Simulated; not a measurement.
# TePd, settings compared

The command:

```bash
dft run input.yaml --threads 1 --pin off --max-ram 2560MiB --backend cpu --events-out ev --progress --plain --runs-dir out
```

The input file (plane waves):

```yaml
crystal:
  lattice:
    - [2.104617, 3.6453, 0.0]
    - [-2.104617, 3.6453, 0.0]
    - [0.0, 0.0, 5.749948]
  atoms:
    - { symbol: Pd, position: [0.0, 0.0, 0.0] }
    - { symbol: Pd, position: [0.0, 0.0, 0.5] }
    - { symbol: Te, position: [0.3333, 0.3334, 0.25] }
    - { symbol: Te, position: [0.6666, 0.6667, 0.75] }
  symmetry: { tolerance: 0.0003 }
kpoints:
  mp_grid: { grid: [5, 5, 3], shift: [0, 0, 0] }
magnetization:
  spin_polarized: false
scf:
  occupations: { method: fermi_dirac }
hamiltonian:
  pseudopotentials: { kind: paw }
  xc: pbe
basis:
  ecutwfc: 420
output:
  forces: true
  stress: true
  eigenvalues: true
  write_density: true
  write_potential: true
  elf: true
  volumetric_format: npy
```

Origin of the cell: a database entry, scaled a little.

The smearing width isn't typed, so it takes its default of 0.1 eV.

Output of this run (shortened):

```
Warning: the atoms were moved onto the symmetric positions of the space group found under crystal.symmetry.tolerance 3.0e-4 (fractional; no operation is sought that the atoms, as they stand i […]
Pseudopotentials: kind: paw
Pseudopotential: Pd, paw, valence charge 18, recommended cutoff 420 eV (normal), Pd.paw
Pseudopotential: Te, paw, valence charge 16, recommended cutoff 420 eV (normal), Te.paw
Functional definition: PBE
  exchange = pbe_x(kappa = kappa, mu = beta*pi^2/3)
  correlation = pbe_c(beta = beta)
Crystal: 4 atoms, lattice volume = 88.227 Å³
Basis set: ecut = 420 eV, 1693 PW (Γ), exchange–correlation on 60×60×80 points (8 copies of the dense FFT grid, shifted against one another)
Bands: 41, of which v1, the nominal top of the filled ones, is band 34 counted from 1 (33 counted from 0)
Symmetry: 24 space group operations
Space group: P63/mmc (ITA 194), of the structure as read, at distance tolerance 1.3e-3 Å
[… 5 lines left out …]
Initial density: superposition of atomic densities (neutral atoms: chi_scale 0, normalization atom), corrected by the library's trained network
Functional: x = pbe(κ = 0.804, μ = 0.219515), c = pbe(β = 0.066725)
SCF iter   1: F=—  HF=-27907.061840 eV  Δρ=2.33e-3  dr2=2.90e-3  defer=5
SCF iter   2: F=—  HF=-27907.062654 eV  Δρ=6.64e-4  dr2=1.91e-4  defer=5
SCF iter   3: F=—  HF=-27907.062610 eV  Δρ=2.53e-4  dr2=5.08e-5  defer=5
SCF iter   4: F=—  HF=-27907.062598 eV  Δρ=5.85e-5  dr2=1.78e-6  defer=5
SCF iter   5: F=-27907.062598 eV  HF=-27907.062598 eV  Δρ=1.01e-5  dr2=8.91e-8  defer=5
SCF iter   6: F=-27907.062598 eV  HF=-27907.062598 eV  Δρ=1.84e-6  dr2=2.69e-9
SCF 1 converged in 6 iterations: F = -27907.062598 eV  dr2 = 2.69e-9
SCF converged after 6 iterations
Free energy (F): -27907.062598 eV
Harris-Foulkes:  -27907.062598 eV  (|F-HF|=4.58e-10)
Internal energy: -27906.979615 eV  (E = F + TS)
E sigma→0 (E₀):  -27907.021107 eV
Entropy (-TS):   -0.082983 eV (-20.746 meV/atom)
Fermi energy:    14.211753 eV
--- Per-component energies (eV) ---
  E_band       = -867.014012
  E_kinetic    = 1390.691043
  E_local      = -6707.104936  (includes V_loc(G=0)·N_el)
  E_nonlocal   = -184.585082
  E_hartree    = 3343.916376
  E_xc         = -586.198784
  E_vxc        = -631.982866  (∫ρ·V_xc dr)
  E_paw        = -16827.280977  (= ΣΔE_a)
  E_vpaw       = -1421.867347  (= ΣTr[D̂ρ^β])
  E_aug_tail   = 0.000048  (compensation charges beyond the density's cutoff)
  E_ewald      = -8336.417303
  E_smearing   = -0.082983  (= −TS)
  Σ components = -27907.062598   (vs F -27907.062598, Δ=0.00e0)
--- Forces (eV/Å), atoms counted from 1 ---
  atom   1  Pd    -0.000000     0.000000     0.000000
  atom   2  Pd    -0.000000     0.000000     0.000000
  atom   3  Te     0.000000     0.000000     0.000000
  atom   4  Te    -0.000000     0.000000     0.000000
  max |Σ_I F_I| component: 2.89e-19 eV/Å
--- Stress (GPa, compression-positive) ---
        0.231786       0.000000       0.000000
        0.000000       0.231786      -0.000000
        0.000000      -0.000000      -0.145854
  P = ⅓ Tr σ = 0.1059 GPa (1.059 kbar)
```

The same input was run again with these changes:

1. `scf.mixing.algorithm` default → msr1; `scf.mixing.beta` default → 0.7
2. `scf.occupations.method` fermi_dirac → tetrahedron_uncorrected
3. `scf.mixing.algorithm` default → broyden; `scf.mixing.beta` default → 0.7; `scf.lower_state_search` default → standard
4. `hamiltonian.hubbard` default → { sites: [{ species: Pd, l: d, u_eff: 4.0 }], double_counting: amf }; typed moments: none

```csv
run,end,SCF iterations,P (GPa),max force component (eV/Å),moment (μB),ΔE(σ→0) (meV/atom)
base,converged,6,0.11,0.000,–,0
1,converged,6,0.11,0.000,–,0.00
2,converged,7,0.25,0.000,–,12.86
3,converged,5,0.11,0.000,–,0.00
4,converged,8,0.34,0.000,–,–
```

Energies are compared only where functional, datasets, charge and starting cell are the same.

Caveats of the base run: no spin-orbit coupling, though heavy elements are present; the k mesh is coarse if the cell is a metal.

The base run took 2.3 s on 1 thread of Intel(R) Xeon(R) Platinum 8375C CPU @ 2.90GHz (Ice Lake), on a shared host, peak memory 0.42 GiB, from the program's own first density.
